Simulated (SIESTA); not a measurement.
NbAs2: equation of state with PBEsol

Crystal: NbAs2.

```xyz
6
Lattice="4.6785 -1.6911 0.0000 4.6785 1.6911 0.0000 -3.8322 0.0000 6.7845" Properties=species:S:1:pos:R:3 pbc="T T T"
Nb   -1.2097    0.0000    4.7193
Nb    6.7345    0.0000    2.0652
As    1.4645   -0.0406    4.1195
As    4.0602   -0.0406    2.6649
As    4.3142    0.2266    6.6101
As    1.2106    0.2266    0.1744
```

| Quantity | Value |
| --- | --- |
| Program | SIESTA 5.4.2 |
| Task | equation of state |
| Functional | PBEsol |
| Potentials or basis | PseudoDojo 0.4 standard (PBEsol files) |
| Basis | DZP (energy shift 0.003 Ry; two zetas on semicore shells) |
| Grid cutoff | 800 Ry |
| Energy shift | 0.003 Ry |
| k mesh | 9 × 9 × 4 |
| Occupations | fermi-dirac, width 0.05 eV |
| Spin | no spin polarisation |

```
Equilibrium volume                        : 18.17 Å³/atom
Bulk modulus at fixed shape and positions : 144 GPa
Pressure derivative of the bulk modulus   : 4.5 (rough: it moves with the points fitted)
```

Energy against volume, from the lowest point:
| volume (Å³/atom) | energy (meV/atom) |
| --- | --- |
| 16.819 | 52.27 |
| 17.177 | 27.20 |
| 17.535 | 10.64 |
| 17.893 | 1.82 |
| 18.251 | 0.00 |
| 18.609 | 4.35 |
| 18.967 | 14.24 |

All runs of the series together: 34 min on 1 thread of Intel(R) Xeon(R) 6975P-C (Granite Rapids), on a shared host.

Caveat: the cell was scaled at fixed shape and fractional positions, which overstates the stiffness of a crystal with free parameters, most of all of layers and chains; the basis of atomic orbitals isn't converged, which shifts pressures, moduli and gaps.
